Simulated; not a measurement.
**Zone-centre modes in PtSeS**

All numbers below come from DFT PBEsol, scalar-relativistic, plane waves, PAW. Settings: plane waves to 420 eV, k-mesh 15×15×10 (Γ-centred), Gaussian smearing 0.15 eV. Spin–orbit coupling is left out, which can shift energies with elements as heavy as these. No spin polarisation.

Reference structure (relaxed at this level; it needn't be the usual structure):

```
Pt Se S
1.0
     3.66743    0.00000    0.00000
    -1.83372    3.17609    0.00000
     0.00000    0.00000    4.75966
Pt Se S
1 1 1
Cartesian
  0.0000 2.1174 0.0444
  0.0000 0.0000 3.5027
  1.8337 1.0587 1.2125
```

Harmonic modes by finite displacements of 0.02 Å, without the LO–TO term.

At this geometry, is the structure stable against these modes?

Yes: no mode is imaginary beyond 10 cm⁻¹, and only the three translations lie near zero.

List the wavenumbers in cm⁻¹.

0, 0, 0, 201, 201, 223, 275, 275, 303.

Cost: 1 run of about 3.1 core-minutes, on Intel Xeon 6975P-C (Granite Rapids) (shared hosts).